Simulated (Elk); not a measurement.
## TbS under changes of volume

One of the cells (21.398 Å³/atom); the others are scaled copies at fixed shape and fractional positions:

```
Tb S
1.0
     0.00000    2.77627    2.77627
     2.77627    0.00000    2.77627
     2.77627    2.77627    0.00000
Tb S
1 1
Direct
  0.00000 0.00000 0.00000
  0.50000 0.50000 0.50000
```

```yaml
Program: Elk 11.2.3 (patched build)
Functional: PBE
Potentials_or_basis: APW+lo converged
rgkmax: 10
k_mesh: 8 × 8 × 8
Occupations: fermi-dirac, width 0.05 eV
Spin: collinear spin, ferromagnetic start
Seed_fields_in_the_spheres: "[6.0, 0.0] a.u."
```

```tsv
volume (Å³/atom)	energy over the lowest point (meV/atom)	moment (μB per cell)
19.720	63.48	5.62
20.140	40.24	5.61
20.559	?	?
21.398	3.14	5.58
21.818	0.00	5.56
22.238	69.47	5.50
```

Question: What does the run at 20.559 Å³/atom give?

Answer: Energy over the lowest point 22.73 meV/atom; moment 5.60 μB per cell.

The energies don't lie on one smooth curve, so no fit is given. The run at 22.238 Å³/atom lies farthest off, from a change of basis, grid or state.

Energies are extrapolated to zero smearing.

Caveats: no other magnetic states were tried; the magnetic or orbital state may not be the lowest; without U or exact exchange the f levels are misplaced, which can close gaps and shift moments and volumes.

Run times: 6 timed runs behind this (PBE equation of state; inputs of 2 atoms) needed 2.6 to 3.1 min of wall time each (median 2.8 min), on 4 threads of Arm Neoverse N1. Launch command: `OMP_NUM_THREADS=4 elk`. The hosts were shared, so the times are rough.
